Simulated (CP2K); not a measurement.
Runs of CP2K 2026.2 on MnSe. Symmetry: Fm-3m, No. 225, cubic system. The conventional cell has a = 5.469 Å, b = 5.469 Å, c = 5.469 Å, α = 90.00°, β = 90.00°, γ = 90.00°. Se (site symmetry m-3m) is surrounded by 6 Mn at 2.73 Å. Mn (site symmetry m-3m) has 6 Se at 2.73 Å as nearest neighbours. The cell is a database's computed one.

```csv
level,potentials or basis,smearing,EPS_DEFAULT,MIXING METHOD,MIXING ALPHA,NBUFFER,NGRIDS,gap on the mesh (eV),pressure (GPa),moment (μB)
r2SCAN,"POTENTIAL_UZH Se GTH-SCAN-q6, Mn GTH-SCAN-q15; TZVP-MOLOPT-SCAN-GTH, TZVP-MOLOPT-SR-GTH basis",fermi-dirac 0.05 eV,1.0E-9,PULAY_MIXING,0.4,6,5,0.39,(b),5.00
LDA,"GTH_POTENTIALS Se GTH-PADE-q6, Mn GTH-PADE-q15; TZVP-MOLOPT-PBE-GTH, TZVP-MOLOPT-SR-GTH basis",fermi-dirac 0.01 eV,1.0E-9,PULAY_MIXING,0.4,6,4,none,-8.5,4.72
LDA,"GTH_POTENTIALS Se GTH-PADE-q6, Mn GTH-PADE-q15; TZVP-MOLOPT-PBE-GTH basis",fermi-dirac 0.1 eV,1.0E-10,BROYDEN_MIXING,0.2,10,5,none,(a),4.74
r2SCAN,"POTENTIAL_UZH Se GTH-SCAN-q6, Mn GTH-SCAN-q15; TZVP-MOLOPT-SCAN-GTH basis",fermi-dirac 0.05 eV,1.0E-9,BROYDEN_MIXING,0.2,10,4,0.41,0.9,5.00
r2SCAN,"POTENTIAL_UZH Se GTH-SCAN-q6, Mn GTH-SCAN-q15; TZVP-MOLOPT-SCAN-GTH, TZVP-MOLOPT-SR-GTH basis",fermi-dirac 0.1 eV,1.0E-10,PULAY_MIXING,0.4,6,4,0.39,0.3,5.00
LDA,"GTH_POTENTIALS Se GTH-PADE-q6, Mn GTH-PADE-q15; TZVP-MOLOPT-PBE-GTH, TZVP-MOLOPT-SR-GTH basis",fermi-dirac 0.0259 eV,1.0E-9,PULAY_MIXING,0.4,6,5,none,-8.5,4.72
```

Alike in all rows: task band structure; spin collinear, ferromagnetic start; cell as given; k mesh 8 × 8 × 8.

Q: Fill in the values left out.

A: (a) -8.0; (b) 0.4.

Caveats: the basis of atomic orbitals isn't converged, which shifts pressures, moduli and gaps; a cell with one magnetic atom can't hold antiferromagnetic order, which such compounds often take; semilocal functionals often make such compounds metallic where correlation or magnetic order opens a gap, which also shifts bond lengths (some runs).

A k mesh can miss the band edges, and the runs leave out spin-orbit coupling on Se.

A gap of «none» marks a metal or a gap under the smearing width.

Not every run made on this cell is shown here.

Wall times with 2 atoms in the input: LDA band structure (3 runs), 51 s to 1.7 min each; r2SCAN band structure (3 runs), 2.3 to 3.3 min each. They ran on 1 to 2 threads of various AMD EPYC and Arm Neoverse processors. Launch command of the longest: `OMP_NUM_THREADS=1 cp2k.psmp -i mnse_bands.inp -o mnse_bands.out`. The times give a sense of scale, and aren't a controlled comparison. The hosts were shared with other jobs, which can slow a run.
